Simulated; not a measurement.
TbSb:

```
Tb Sb
1.0
     0.00000    3.08500    3.08500
     3.08500    0.00000    3.08500
     3.08500    3.08500    0.00000
Tb Sb
1 1
Direct
  0.50000 0.50000 0.50000
  0.00000 0.00000 0.00000
```

Below is the output of the program for this cell. Logs are shortened: lines on timing, memory, paths and dates and some standing lists are left out, and cuts for length are marked.

```text
Warning: the band count 23 (scf.n_extra_bands) hosts the net moment |M| = 6.0000 μB (N_el = 34) but caps the reachable moment at 2·n_bands − N_el = 12.0000 μB, below the 24 bands that the automatic rule leaves for it — a moment growing past the seed, or the majority channel's smearing tail, pins there with fewer empty majority states than that count leaves; raise or omit scf.n_extra_bands unless the cap is intended
Warning: where this run starts from atoms, the 4f shell of Tb (site 0, from 0) starts with a moment of 5.55 μB, by Hund's first rule and in the place of the 6.00 μB that the deck gives it, the electrons of either spin spread evenly over its orbitals. The first iterations hold it so, then one of them chooses the order of the orbitals in the run's own bands; that SCF has its whole band count from the start. To start from spheres of the given moment, with no order chosen, type scf.initial_density.shell_occupations: []
Warning: RAYON_NUM_THREADS=2 ignored (pool sized by the plan → 2); use --threads N
Tb: projections on atomic orbitals take those of the free atom [Kr 4d10] 4f9 5s2 5p6 5d0 6s2, of charge +0.00 (hamiltonian.pseudopotentials.projection_atoms); the dataset's partial waves leave at most 4.5e-4 of an orbital's norm unspanned inside its sphere
scf.n_extra_bands = 6 over 17 filled bands (N_el = 34.0): the run solves 23 bands
Engine: dft, aarch64-unknown-linux-gnu
Pseudopotentials: kind: paw
Pseudopotential: Tb, paw, valence charge 19, recommended cutoff 420 eV (normal), Tb.paw
Pseudopotential: Sb, paw, valence charge 15, recommended cutoff 420 eV (normal), Sb.paw
Functional definition: PBEsol
  exchange = pbesol_x
  correlation = pbesol_c
Crystal: 2 atoms, lattice volume = 58.721 Å³
Basis set: ecut = 420 eV, 1139 PW (Γ), exchange–correlation on 60×60×60 points (8 copies of the dense FFT grid, shifted against one another)
Bands: 23, of which v1, the nominal top of the filled ones, is band 17 counted from 1 (16 counted from 0)
Symmetry: 48 space group operations
Space group: Fm-3m (ITA 225), of the structure as read, at distance tolerance 3.9e-5 Å
Magnetic group: BNS 225.116 (UNI 1618), of the structure as read, at distance tolerance 3.9e-5 Å
k-points: 29 of 512
Non-local potential: Tb, projectors of the file, l = 0: 3, l = 1: 2, l = 2: 2, l = 3: 3
Non-local potential: Sb, projectors of the file, l = 0: 2, l = 1: 2, l = 2: 2, l = 3: 2
PAW form: soft (Blöchl's): semilocal exchange-correlation on the pseudo side does not see the compensation charge
PAW frozen core: Tb, regenerated for the run's functional, and the local potential with it (the file was generated under x = pbe(κ = 0.804, μ = 0.2195149727645171), c = pbe(β = 0.06672455060314922))
PAW frozen core: Sb, regenerated for the run's functional, and the local potential with it (the file was generated under x = pbe(κ = 0.804, μ = 0.2195149727645171), c = pbe(β = 0.06672455060314922))
PAW one-centre angular grid: Tb, 590 points (default); XC on 64 Gauss nodes
[... 40 lines left out ...]
Free energy (F): -16247.494938 eV
Harris-Foulkes:  -16247.494938 eV  (|F-HF|=1.04e-7)
Internal energy: -16247.442053 eV  (E = F + TS)
E sigma→0 (E₀):  -16247.468495 eV
Entropy (-TS):   -0.052885 eV (-26.442 meV/atom)
Fermi energy:    11.306248 eV
--- Per-component energies (eV) ---
  E_band       = -171.713890
  E_kinetic    = 561.840319
  E_local      = -4407.174030  (includes V_loc(G=0)·N_el)
  E_nonlocal   = 1032.393952
  E_hartree    = 1862.184515
  E_xc         = -326.200851
  E_vxc        = -302.316294  (∫ρ·V_xc dr)
  E_paw        = -11111.567698  (= ΣΔE_a)
  E_vpaw       = -780.810981  (= ΣTr[D̂ρ^β])
  E_aug_tail   = -0.000007  (compensation charges beyond the density's cutoff)
  E_ewald      = -3859.988244
  E_core_change = 1.069993  (= ΣΔE_core)
  E_smearing   = -0.052885  (= −TS)
  E_closure    = 0.000000  (closes the sum)
  Σ components = -16247.494938   (vs F -16247.494938, Δ=0.00e0)
--- Forces (eV/Å), atoms counted from 1 ---
  atom   1  Tb     0.00000000    -0.00000000     0.00000000
  atom   2  Sb    -0.00000000     0.00000000    -0.00000000
  max |Σ_I F_I| component: 5.21e-29 eV/Å
--- Stress (GPa, compression-positive) ---
       -0.682939       0.000000      -0.000000
       -0.000000      -0.682939      -0.000000
       -0.000000       0.000000      -0.682939
  P = ⅓ Tr σ = -0.6829 GPa (-6.829 kbar)
--- Band table (eV; the first three rows and the last of 58) ---
  k-point 0 ↑: bands = ["-34.7990", "-16.5176", "-16.5176", "-16.4827", "-16.4827", "-16.4827", "-11.3821", "-11.3821", "-11.3821", "1.4780", "6.9813", "6.9813", "6.9813", "7.0524", "7.0524", "7.0524", "7.7986", "12.3846", "12.3846", "12.3846", "12.5357", "12.5357", "12.5357"]
  k-point 1 ↑: bands = ["-34.7985", "-16.5190", "-16.5190", "-16.4826", "-16.4822", "-16.4822", "-11.4007", "-11.3805", "-11.3805", "1.6530", "6.9776", "6.9889", "6.9889", "7.0478", "7.0478", "7.0527", "7.8020", "10.8770", "11.3508", "11.3508", "12.8160", "12.8160", "13.0794"]
  k-point 2 ↑: bands = ["-34.7970", "-16.5222", "-16.5222", "-16.4824", "-16.4811", "-16.4811", "-11.4449", "-11.3766", "-11.3766", "2.1301", "6.9704", "7.0094", "7.0094", "7.0377", "7.0377", "7.0533", "7.8102", "9.1581", "10.3784", "10.3784", "13.3423", "13.3642", "13.3642"]
  k-point 28 ↓: bands = ["-32.2304", "-16.5248", "-16.5192", "-16.4856", "-16.4856", "-16.4816", "-9.6223", "-9.6223", "-9.5764", "2.9367", "9.2316", "9.2978", "9.2978", "11.2492", "11.4054", "11.4054", "11.4557", "11.7415", "11.7415", "11.8754", "14.4303", "14.4303", "14.8641"]
```

Question: Write the input and the command behind it.

Answer: Band structure with PBEsol, collinear spin, ferromagnetic start. The files as run (others can give the same):

input.yaml
```yaml
crystal:
  lattice:
    - [0.0, 3.085, 3.085]
    - [3.085, 0.0, 3.085]
    - [3.085, 3.085, 0.0]
  atoms:
    - { symbol: Tb, position: [0.5, 0.5, 0.5], spin: 6.0 }
    - { symbol: Sb, position: [0.0, 0.0, 0.0] }
hamiltonian:
  xc: pbesol
  pseudopotentials: { kind: paw }
magnetization:
  spin_polarized: true
kpoints:
  mp_grid: { grid: [8, 8, 8] }
  band_path:
    path:
      - [[0.0, 0.0, 0.0], [0.5, 0.0, 0.5], [0.5, 0.25, 0.75], [0.375, 0.375, 0.75], [0.0, 0.0, 0.0], [0.5, 0.5, 0.5], [0.625, 0.25, 0.625], [0.5, 0.25, 0.75], [0.5, 0.5, 0.5], [0.375, 0.375, 0.75]]
      - [[0.625, 0.25, 0.625], [0.5, 0.0, 0.5]]
    npoints: 14
scf:
  occupations: { method: fermi_dirac, width: 0.05 }
  n_extra_bands: 6
output:
  forces: true
  stress: true
  eigenvalues: true
  fatbands: true
  write_density: true
  write_potential: true
  elf: true
  volumetric_format: npy
```

Potentials or basis: built-in PAW.
Run with:
```bash
$ dft run input.yaml --threads 2 --pin off --max-ram 5632MiB --backend cpu --events-out ev --progress --plain --runs-dir out
```

Caveat: the magnetic or orbital state may not be the lowest; spin-orbit coupling is left out, which moves the levels of the heavy elements; without U or exact exchange the f levels are misplaced, which can close gaps and shift moments and volumes; the PAW data sets come from PBE, with cores solved anew for the run's functional, which leaves a small shift of forces and pressure.

The PBEsol band structure behind this (2 atoms in its input) needed 12 s of wall time on 2 threads of Arm Neoverse V2, with a peak memory of 0.44 GiB. The machine was shared, so the time is rough. The program was a development build.
